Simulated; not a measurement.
GaAs: Zr on a Ga site

Level of theory: PBE, no spin polarisation, scalar-relativistic; plane waves to 420 eV (PAW set soft_2), k-mesh 3×3×3.

The relaxed host crystal (Kohn–Sham gap 0.16 eV on this mesh):

```cif
data_structure
_symmetry_space_group_name_H-M 'P 1'
_symmetry_Int_Tables_number 1
_cell_length_a 4.0630
_cell_length_b 4.0630
_cell_length_c 4.0630
_cell_angle_alpha 60.000
_cell_angle_beta 60.000
_cell_angle_gamma 60.000
_cell_volume 47.43
loop_
_atom_site_label
_atom_site_type_symbol
_atom_site_fract_x
_atom_site_fract_y
_atom_site_fract_z
_atom_site_occupancy
Ga1 Ga 0.00000 0.00000 0.00000 1
As1 As 0.25000 0.25000 0.25000 1
```

Supercell of 32 atoms, rows of the matrix [[1,1,-3],[1,1,1],[1,-3,1]] times the cell vectors; Zr on a Ga site at (0.000, 0.000, 0.000) in fractions of the cell above. Atoms are relaxed at the host's cell.

Distances from the Zr atom (Å), by shell of the perfect crystal:

```
shell  perfect crystal  relaxed, charge 0
 4 As             2.49               2.61
```

| charge | gap of the cell on the mesh (eV) |
| --- | --- |
| 0 | 0.00 |

The host's gap is narrow at this level, and the cell is left with a partly filled band, so the electrons or holes that the defect brings lie in a band of the host and aren't shown to be bound to it.

No formation energy is given, since the neutral cell holds a carrier in a band.

Relaxed cell at charge 0:

```
GaAs Zr_Ga charge 0
1.0
    -5.7460   -5.7460    5.7460
     5.7460    5.7460    5.7460
    -5.7460    5.7460   -5.7460
Zr Ga As
1 15 16
Direct
  0.2500 0.5000 0.2500
  0.5029 0.5000 0.9975
  0.2500 0.7529 0.9975
  0.7500 0.5000 0.7500
  0.5025 0.7525 0.7554
  0.2500 0.0000 0.7500
  0.9975 0.5000 0.5029
  0.7554 0.7525 0.5025
  0.5025 0.0054 0.5025
  0.2500 0.2475 0.5029
  0.9975 0.7529 0.2500
  0.7500 0.0000 0.2500
  0.5029 0.2475 0.2500
  0.9971 0.9946 0.9971
  0.7446 0.2471 0.9971
  0.9971 0.2471 0.7446
  0.9882 0.2382 0.9882
  0.2500 0.2490 0.7516
  0.9990 0.5000 0.7516
  0.5010 0.2526 0.5010
  0.2500 0.5000 0.5118
  0.0026 0.7510 0.5010
  0.7516 0.2490 0.2500
  0.5118 0.5000 0.2500
  0.2500 0.7618 0.2500
  0.9990 0.0016 0.2500
  0.7516 0.5000 0.9990
  0.5010 0.7510 0.0026
  0.2500 0.0016 0.9990
  0.7484 0.7474 0.7484
  0.4974 0.9984 0.7484
  0.7484 0.9984 0.4974
```

Caveats: the run had no spin, so the odd electron couldn't take a moment, and a state with one unpaired electron may lie lower; small supercell, so energies and levels can be off by tenths of an eV; the atoms kept the symmetry of the start, so a distorted state could lie lower.

Wall time of the runs, where recorded: PBE cell relaxation (2 atoms), 2.5 s; PBE single point (32 atoms), 26 s; PBE relaxation (32 atoms), 1.9 min. They ran on 8 threads of Arm Neoverse V1. Launch command: `dft run input.yaml --threads 8 --pin off --max-ram 16384MiB --backend cpu --events-out ev --progress --plain --runs-dir out`. This isn't a like-for-like benchmark. The machines were shared, and the program was a development build.
